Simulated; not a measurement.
## ZrS3: a jump of H

These are results of DFT PBE+D3(BJ), scalar-relativistic, plane waves, PAW, not measurements. (420 eV cutoff, 3×3×2 k-mesh, shifted by half a step, Gaussian smearing of 0.02 eV, no spin polarisation)

In a supercell of 16 host sites, interstitial H hops to an equivalent place, moving 1.25 Å between the relaxed ends. Climbing-image nudged elastic band at fixed cell with images 0 (start) to 6 (end), the path measured over all atoms, converged to 0.05 eV/Å; the order of the saddle wasn't checked, and the small cell leaves errors of about a tenth of an eV. Zero-point motion and tunnelling, which matter for H, are left out.

A cell with an odd number of electrons and no spin polarisation is a metal by construction and may be lower with spin.

Command:

```bash
dft run input.yaml --threads 4 --pin off --max-ram 10240MiB --backend cpu --events-out ev --progress --plain --runs-dir out
```

Input:

```yaml
crystal:
  lattice:
    - [-5.0855086177, 3.6094684657, -0.0218585681]
    - [-5.0855086177, -3.6094684657, -0.0218585681]
    - [-1.1283848425, 0.0, 8.8280334647]
  atoms:
    - { symbol: Zr, position: [0.7309814838, 0.9856822475, 0.6630721623] }
    - { symbol: Zr, position: [0.2376085903, 0.4725516149, 0.6563492598] }
    - { symbol: Zr, position: [0.2655825358, 0.0162227765, 0.3408463253] }
    - { symbol: Zr, position: [0.7677194251, 0.5148143996, 0.3445980092] }
    - { symbol: S, position: [0.4375156182, 0.6832651842, 0.1635425985] }
    - { symbol: S, position: [0.9331194907, 0.1877836825, 0.1630255697] }
    - { symbol: S, position: [0.5761021103, 0.3345447752, 0.8286668938] }
    - { symbol: S, position: [0.071004774, 0.8472498134, 0.8507062249] }
    - { symbol: S, position: [0.5065038431, 0.2517344278, 0.4448472273] }
    - { symbol: S, position: [0.0057869998, 0.7566248011, 0.4480783311] }
    - { symbol: S, position: [0.4925019682, 0.7463635335, 0.5560303748] }
    - { symbol: S, position: [0.9951540976, 0.2407259392, 0.5549760095] }
    - { symbol: S, position: [0.357678425, 0.1112595444, 0.8373611161] }
    - { symbol: S, position: [0.856018436, 0.6002673282, 0.824447076] }
    - { symbol: S, position: [0.6421089552, 0.8872101922, 0.1693958708] }
    - { symbol: S, position: [0.1390493085, 0.3905683631, 0.1687013713] }
    - { symbol: H, position: [0.2379043494, 0.8140783842, 0.7261892335] }
basis:
  ecutwfc: 420
  xc_grid: 2
kpoints:
  mp_grid: { grid: [3, 3, 2], shift: [0.0, 0.0, 0.5] }
hamiltonian:
  xc: pbe
  dispersion: d3bj
scf:
  occupations: { method: gaussian, width: 0.02 }
output:
  forces: true
neb:
  images: 5
  f_tol: 0.05
  max_iterations: 70
  order_check: false
  final_atoms:
    - { symbol: Zr, position: [0.7225516149, 0.9876085903, 0.6563492598] }
    - { symbol: Zr, position: [0.2356822475, 0.4809814838, 0.6630721623] }
    - { symbol: Zr, position: [0.2662227765, 0.0155825358, 0.3408463253] }
    - { symbol: Zr, position: [0.7648143996, 0.5177194251, 0.3445980092] }
    - { symbol: S, position: [0.4377836825, 0.6831194907, 0.1630255697] }
    - { symbol: S, position: [0.9332651842, 0.1875156182, 0.1635425985] }
    - { symbol: S, position: [0.5845447752, 0.3261021103, 0.8286668938] }
    - { symbol: S, position: [0.0972498134, 0.821004774, 0.8507062249] }
    - { symbol: S, position: [0.5017344278, 0.2565038431, 0.4448472273] }
    - { symbol: S, position: [0.0066248011, 0.7557869998, 0.4480783311] }
    - { symbol: S, position: [0.4907259392, 0.7451540976, 0.5549760095] }
    - { symbol: S, position: [0.9963635335, 0.2425019682, 0.5560303748] }
    - { symbol: S, position: [0.3612595444, 0.107678425, 0.8373611161] }
    - { symbol: S, position: [0.8502673282, 0.606018436, 0.824447076] }
    - { symbol: S, position: [0.6405683631, 0.8890493085, 0.1687013713] }
    - { symbol: S, position: [0.1372101922, 0.3921089552, 0.1693958708] }
    - { symbol: H, position: [0.0640783842, 0.9879043494, 0.7261892335] }
```

Course of the band:

```csv
iteration,largest band force (eV/Å),climbing image,energies over image 0 (eV)
1,4.379,none,0.000 0.097 0.303 0.412 0.303 0.097 0.000
2,2.028,none,0.000 0.044 0.111 0.144 0.111 0.044 0.000
3,0.327,3,0.000 0.017 0.034 0.049 0.034 0.017 0.000
4,0.157,3,0.000 -0.003 0.013 0.028 0.013 -0.003 0.000
5,0.072,3,0.000 -0.009 0.010 0.020 0.010 -0.009 0.000
6,0.029,3,0.000 -0.010 0.008 0.018 0.008 -0.010 0.000
```

Final band:

```csv
image,path (Å),E − E(0) (eV),H x (Å),H y (Å),H z (Å),force on H (eV/Å)
0,0.00,0.000,-6.169,-2.080,6.388,0.00
1,0.25,-0.010,-6.271,-2.224,6.305,0.06
2,0.49,0.008,-6.325,-2.464,6.289,0.08
3,0.74,0.018,-6.360,-2.707,6.289,0.03
4,0.98,0.008,-6.325,-2.951,6.289,0.08
5,1.23,-0.010,-6.271,-3.190,6.305,0.06
6,1.48,0.000,-6.169,-3.335,6.388,0.00
```

Barrier 0.02 eV. It took 8.4 min on 4 threads of Intel(R) Xeon(R) Processor @ 2.50GHz (Skylake/Cascade Lake), on a shared host, peak memory 1.9 GiB.